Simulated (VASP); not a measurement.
NbAl3, 4 atoms in the cell. It takes space group I4/mmm (No. 139, tetragonal). The conventional cell has a = 3.834 Å, b = 3.834 Å, c = 8.585 Å, α = 90.00°, β = 90.00°, γ = 90.00°. Around Nb (site symmetry 4/mmm) lie 12 Al at 2.71 to 2.88 Å. Al (site symmetry -4m2) is surrounded by 8 Al at 2.71 to 2.88 Å and 4 Nb at 2.88 Å. Al (site symmetry 4/mmm) is surrounded by 4 Nb at 2.71 Å and 8 Al at 2.88 Å. The cell comes from a database or a generator and needn't be the stable form of this composition.

```yaml
Program: VASP 6.6.1
Task: relaxation of cell and atoms
Functional: LDA
Potentials_or_basis: VASP PAW LDA potentials, release 64 (Nb_sv, Al)
Cutoff: 600 eV
k_mesh: 8 × 8 × 8
Occupations: fermi-dirac, width 0.05 eV
Spin: no spin polarisation
Ladder: gaps
Further_INCAR_settings: ALGO = Fast; EDIFF = 1e-06; IBRION = 2; EDIFFG = -0.02; NSW = 40; ISIF = 3
```

Potentials or basis: VASP PAW LDA potentials, release 64 (Nb_sv, Al).

Run with:

```bash
$ cat potpaw_LDA.64/Nb_sv/POTCAR potpaw_LDA.64/Al/POTCAR > POTCAR
$ mpirun -np 2 vasp_std > vasp.out
```

Hardware: 2 MPI ranks on Intel(R) Xeon(R) Platinum 8488C (Sapphire Rapids), on a shared host.

Question: Estimate the wall time of this run.

Answer: Run time: 4 min on 2 MPI ranks on Intel(R) Xeon(R) Platinum 8488C (Sapphire Rapids) (shared host), peak memory 0.23 GiB a rank. Counts: scf iterations 61, k points 59, ion steps 3.
